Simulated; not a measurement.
Crystal: ZrO2.

```xyz
12
Lattice="5.2600 0.0000 0.0000 0.0000 5.0680 0.0000 0.0000 0.0000 5.0770" Properties=species:S:1:pos:R:3 pbc="T T T"
Zr    2.7878    3.7148    1.2692
Zr    2.4722    1.3532    3.8077
Zr    0.1578    1.3532    1.2692
Zr    5.1022    3.7148    3.8077
O     3.8345    2.3465    2.5385
O     1.4255    2.7215    0.0000
O     1.2045    2.7215    2.5385
O     4.0555    2.3465    0.0000
O     4.5289    4.7234    2.0003
O     0.7311    0.3446    4.5388
O     1.8989    0.3446    2.0003
O     3.3611    4.7234    4.5388
```

Measurements of this composition are mostly on another form, of space group No. 14.

- Program: an electronic-structure code
- Task: relaxation of cell and atoms
- Functional: PBE
- Dispersion: D3(BJ)
- Potentials or basis: built-in PAW
- Cutoff: 420 eV (not typed: the program's choice for these potentials)
- k mesh: 5 × 5 × 5
- Occupations: fermi-dirac, width 0.05 eV
- Spin: no spin polarisation

At the start: volume 11.28 Å³/atom.

Question: Where does the relaxation end?

Answer: It ends after 9 steps and the volume is 11.38 Å³/atom (+0.9 %); space group Pca2_1 (No. 29, to 0.05 Å).

The path:
| step | energy change (eV) | largest force (eV/Å) | volume (Å³) |
| --- | --- | --- | --- |
| 1 | 0.0000 | 0.2383 | 135.34 |
| 2 | -0.0147 | 0.1013 | 136.94 |
| 3 | -0.0186 | 0.0707 | 136.78 |
| 4 | -0.0202 | 0.0981 | 136.50 |
| 5 | -0.0223 | 0.0213 | 136.41 |
| 6 | -0.0222 | 0.0021 | 136.47 |
| 7 | -0.0273 | 0.0022 | 136.47 |
| 8 | -0.0271 | 0.0006 | 136.52 |
| 9 | -0.0273 | 0.0006 | 136.52 |

Final structure:
```
Zr O
1.0
     5.28554    0.00000    0.00000
     0.00000    5.06985    0.00000
     0.00000    0.00000    5.09474
Zr O
4 8
Direct
  0.53108 0.73318 0.25248
  0.46892 0.26682 0.75248
  0.03108 0.26682 0.25248
  0.96892 0.73318 0.75248
  0.73080 0.46198 0.50032
  0.26920 0.53802 0.00032
  0.23080 0.53802 0.50032
  0.76920 0.46198 0.00032
  0.86728 0.93060 0.39120
  0.13272 0.06940 0.89120
  0.36728 0.06940 0.39120
  0.63272 0.93060 0.89120
```

Caveat: the plane-wave basis is chosen anew once the cell has moved, so the energies of steps on either side of that aren't comparable; the pressure holds a Pulay correction of +0.7 GPa for the finite cutoff.

The PBE+D3(BJ) cell relaxation behind this (12 atoms in its input) took 62 s of wall time on 4 threads of Arm Neoverse V1, with a peak memory of 0.56 GiB. Command: `dft run input.yaml --threads 4 --pin off --max-ram 11264MiB --backend cpu --events-out ev --progress --plain --runs-dir out`. The host was shared, and the program was a development build.
